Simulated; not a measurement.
## PbF2 (Fluorocronite): the effect of functional

Crystal: PbF2 (Fluorocronite).

```
CELL_PARAMETERS angstrom
0.00000 2.94377 2.94377
2.94377 0.00000 2.94377
2.94377 2.94377 0.00000
ATOMIC_POSITIONS crystal
Pb 0.00000 0.00000 0.00000
F 0.75000 0.75000 0.75000
F 0.25000 0.25000 0.25000
```

The cell isn't the ideal one: volume scaled by 0.98.

Alike in all runs:

* Program: an electronic-structure code
* Task: single point
* Potentials or basis: all-electron LAPW, scalar-relativistic
* Cutoff: 244 eV (chosen from the basis error)
* Basis error allowed: 0.002 eV/atom
* k mesh: 8 × 8 × 8
* Occupations: fermi-dirac, width 0.05 eV
* Spin: no spin polarisation

| functional | gap on the mesh (eV) | pressure (GPa) |
| --- | --- | --- |
| LDA | 4.25 | -3.1 |
| PBEsol | 4.30 | 0.4 |
| r2SCAN | ? | ? |

What does the run with functional r2SCAN give?

gap on the mesh 4.92 eV; pressure 1.3 GPa.

Caveats: spin-orbit coupling is left out, which as a rule narrows the gap of such compounds by several tenths of an eV.

A k mesh can miss the band edges.

Wall-clock times with 3 atoms in the input: LDA single point, 3.7 s; PBEsol single point, 4 s; r2SCAN single point, 5.2 s. They ran on 2 threads of Intel Xeon Platinum 8488C (Sapphire Rapids). Each time covers all that its run computed. The hosts were shared with other jobs. The program was a development build.
